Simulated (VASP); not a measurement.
**A VASP 6.6.1 single-point calculation on LiHF2**

INCAR

```
LWAVE = .FALSE.
GGA = PE
LREAL = .FALSE.
EDIFF = 1E-7
LCHARG = .FALSE.
NSW = 0
NELM = 120
ISMEAR = -1
SIGMA = 0.02
ISIF = 2
LASPH = .TRUE.
ENCUT = 520
IBRION = -1
NBANDS = 17
PREC = Medium
MAXMIX = 5
```

KPOINTS

```
KPOINTS created by Atomic Simulation Environment
0
Gamma
10 10 6
0 0 0
```

POSCAR

```
Li H  F
 1.0000000000000000
     2.5291183803999999   -1.5013741091999999   -0.2569579513000000
     2.5291183803999999    1.5013741091999999   -0.2569579513000000
    -2.9271925867999999    0.0000000000000000    4.6845733073000000
 Li  H   F
   1   1   2
Cartesian
  0.0000000000000000 -0.0000000000000000  0.0000000000000000
 -1.4635962934000002  0.0000000000000000  2.3422866536500004
 -1.3465208677331229 -0.0000000000000000  3.4715312151635982
  3.4775650417331221 -0.0000000000000001  0.6991261895364026
```

The recommended PBE PAW datasets give the neutral cell 18 valence electrons.

Command

```
mpirun -np 1 vasp_std
```

OSZICAR

```
N       E                     dE             d eps       ncg     rms          rms(c)
DAV:   1     0.812742128658E+02    0.81274E+02   -0.95039E+03  5904   0.105E+03
DAV:   2    -0.155800463598E+02   -0.96854E+02   -0.94407E+02  7586   0.250E+02
DAV:   3    -0.192630585653E+02   -0.36830E+01   -0.36636E+01  7239   0.441E+01
DAV:   4    -0.193515052655E+02   -0.88447E-01   -0.88376E-01  6887   0.728E+00
DAV:   5    -0.193538403825E+02   -0.23351E-02   -0.23350E-02  6904   0.978E-01    0.652E+00
DAV:   6    -0.182260636662E+02    0.11278E+01   -0.23221E+00  6005   0.135E+01    0.207E+00
DAV:   7    -0.182024971123E+02    0.23567E-01   -0.97719E-02  7439   0.269E+00    0.132E+00
DAV:   8    -0.182037569700E+02   -0.12599E-02   -0.42411E-02  6751   0.211E+00    0.162E-01
DAV:   9    -0.182048661496E+02   -0.11092E-02   -0.45217E-03  6685   0.556E-01    0.824E-02
DAV:  10    -0.182052543742E+02   -0.38822E-03   -0.30565E-04  6061   0.181E-01    0.235E-02
DAV:  11    -0.182052892198E+02   -0.34846E-04   -0.46690E-05  7082   0.539E-02    0.133E-02
DAV:  12    -0.182053126721E+02   -0.23452E-04   -0.11346E-05  5981   0.251E-02    0.538E-03
DAV:  13    -0.182053195309E+02   -0.68587E-05   -0.54790E-06  6051   0.175E-02    0.165E-03
DAV:  14    -0.182053198790E+02   -0.34813E-06   -0.37176E-07  6385   0.505E-03    0.492E-04
DAV:  15    -0.182053199046E+02   -0.25612E-07   -0.17264E-08  5872   0.117E-03
   1 F= -.18205320E+02 E0= -.18205320E+02  d E =-.350897E-14
```

Standard output (part)

```
POSCAR found type information on POSCAR LiH F
 POSCAR found :  3 types and       4 ions
 LDA part: xc-table for (Slater+PW92), standard interpolation
 POSCAR, INCAR and KPOINTS ok, starting setup
 WAVECAR not read
 entering main loop
```

From OUTCAR

```
k-points           NKPTS =    172   k-points in BZ     NKDIM =    172   number of bands    NBANDS=     17

   NELECT =      18.0000    total number of electrons

   dimension x,y,z NGX =    16 NGY =   16 NGZ =   32
   dimension x,y,z NGXF=    24 NGYF=   24 NGZF=   48

  energy-cutoff  :      520.00
  volume of cell :       33.32
      direct lattice vectors                 reciprocal lattice vectors
     2.529118380 -1.501374109 -0.256957951     0.211099067 -0.333028255  0.131906918
     2.529118380  1.501374109 -0.256957951     0.211099067  0.333028255  0.131906918
    -2.927192587  0.000000000  4.684573307     0.023158388  0.000000000  0.227937315

 k-points in reciprocal lattice and weights: KPOINTS created by Atomic Simulation Env
   0.00000000  0.00000000  0.00000000       0.002
   0.10000000 -0.00000000 -0.00000000       0.007
   0.20000000 -0.00000000 -0.00000000       0.007
   0.30000000  0.00000000 -0.00000000       0.007
   0.40000000  0.00000000 -0.00000000       0.007
   0.50000000  0.00000000 -0.00000000       0.003
   0.10000000  0.10000000 -0.00000000       0.003
   0.20000000  0.10000000  0.00000000       0.007
   ...

 E-fermi :  -2.1589

 k-point     1 :       0.0000    0.0000    0.0000
  band No.  band energies     occupation
      1     -43.3080      2.00000
      2     -23.8385      2.00000
      3     -22.3595      2.00000
      4      -8.4595      2.00000
      5      -3.1939      2.00000
      6      -3.1512      2.00000
      7      -2.9953      2.00000
      8      -2.9846      2.00000
      9      -2.9385      2.00000
     10       5.5826      0.00000
     11      10.3379      0.00000
     12      14.4026      0.00000
     13      15.7737      0.00000
     14      17.1753      0.00000
     15      17.5374      0.00000
     16      20.8263      0.00000
     17      21.3794      0.00000

 k-point     2 :       0.1000   -0.0000   -0.0000
  band No.  band energies     occupation
      1     -43.3055      2.00000
      2     -23.8041      2.00000
      3     -22.3576      2.00000
      4      -8.3851      2.00000
      5      -3.3679      2.00000
      6      -3.2715      2.00000
      7      -3.2298      2.00000
      8      -2.9868      2.00000
      9      -2.9014      2.00000
     10       5.9248      0.00000
     11      10.5925      0.00000
     12      14.3342      0.00000
     13      15.6382      0.00000
     14      17.0952      0.00000
     15      17.4368      0.00000
     16      18.8682      0.00000
     17      21.5040      0.00000

 k-point     3 :       0.2000   -0.0000   -0.0000
  band No.  band energies     occupation
      1     -43.2990      2.00000
      2     -23.7087      2.00000
      3     -22.3582      2.00000
      4      -8.1752      2.00000
      5      -3.8841      2.00000
      6      -3.6366      2.00000
      7      -3.4741      2.00000
      8      -3.1396      2.00000
      9      -2.8651      2.00000
     10       6.8629      0.00000
     11      11.1309      0.00000
     12      14.1790      0.00000
     13      15.4500      0.00000
     14      16.3885      0.00000
     15      16.9060      0.00000
     16      17.2722      0.00000
     17      21.6256      0.00000

 ...

  Total        0.6541706      0.3726663      1.1202420      0.0000000      0.0000000      0.0440385
  in kB       31.4578449     17.9208285     53.8703465      0.0000000      0.0000000      2.1177301
  external PRESSURE =      34.4163400 kB  Pullay stress =       0.0000000 kB

 POSITION                                       TOTAL-FORCE (eV/Angst)
 -----------------------------------------------------------------------------------
      0.00000      0.00000      0.00000         0.000000      0.000000     -0.000000
     -1.46360      0.00000      2.34229         0.000000      0.000000     -0.000000
     -1.34652      0.00000      3.47153         0.023055      0.000000      0.181111
      3.47757      0.00000      0.69913        -0.023055      0.000000     -0.181111
 -----------------------------------------------------------------------------------
    total drift:                                0.000000     -0.000000     -0.000000

  FREE ENERGIE OF THE ION-ELECTRON SYSTEM (eV)
  ---------------------------------------------------
  free  energy   TOTEN  =       -18.2053199046 eV

  energy  without entropy=      -18.2053199046  energy(sigma->0) =      -18.20531990
```

It converged. Results: gap between bands v and c on the k mesh 8.32 eV; least direct gap on the k mesh 8.52 eV; pressure 3.4 GPa; largest force 0.18 eV/Å. Band v is the last that the valence electrons fill when counted band by band, and c is the next.

On sound settings PBE gives a gap of 8.32 eV on its mesh and a pressure of 3.4 GPa for the intended cell.

The run took about 28 s on one core of a shared host (Intel Xeon Platinum 8488C) and held 0.18 GiB at most.
